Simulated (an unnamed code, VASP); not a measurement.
# YN: VASP beside the unnamed code

```
Y N
1.0
     0.00000    2.64799    2.64799
     2.64799    0.00000    2.64799
     2.64799    2.64799    0.00000
Y N
1 1
Direct
  0.00000 0.00000 0.00000
  0.78881 0.70986 0.75739
```

Change from the starting cell: one atom moved.

Alike in both runs: task single point; functional PBE; k mesh 10 × 10 × 10; occupations gaussian, width 0.02 eV; no spin polarisation.

|  | VASP | unnamed code |
| --- | --- | --- |
| version | VASP 6.6.1 | unnamed code |
| potentials or method | VASP PAW PBE potentials, release 64 (Y_sv, N) | scalar-relativistic, plane waves, PAW |
| plane-wave cutoff (eV) | 520 | 420 |
| valence electrons in the cell | 16 | 16 |

```csv
,VASP,unnamed code,unnamed code less VASP
gap on the k mesh at the Fermi level (eV),1.97,1.99,+0.014
least direct gap on the mesh (eV),2.21,2.22,+0.003
pressure (GPa),-0.1,0.0,+0.13
largest component of the traceless stress (GPa),3.23,3.22,-0.008
rms of the force components (eV/Å),0.715,0.712,-0.0022
```

Atom by atom the forces differ by 0.003 eV/Å (rms over components). With one functional, cell and mesh, what is left measures potentials, basis and numerics.

Caveats: forces of over 1 eV/Å show positions far from the minimum, so gaps and moduli don't describe the material at rest. A k mesh can miss the band edges.

How long it took:

|  | VASP | unnamed code |
| --- | --- | --- |
| wall time | not given | 37 s |
| run on | 1 core | 1 thread |
| processor | Intel Xeon Platinum 8488C (Sapphire Rapids) | not recorded |
| launch command | `mpirun -np 1 vasp_std > vasp.out` | `dft run input.yaml --threads 1 --pin off --max-ram 1331MiB --backend cpu --events-out ev --progress --plain --runs-dir out` |

Each time is that of a single run on a shared host, so it is rough. A run may also have computed things that aren't shown. The unnamed code was a development build. These times show the scale of the cost.
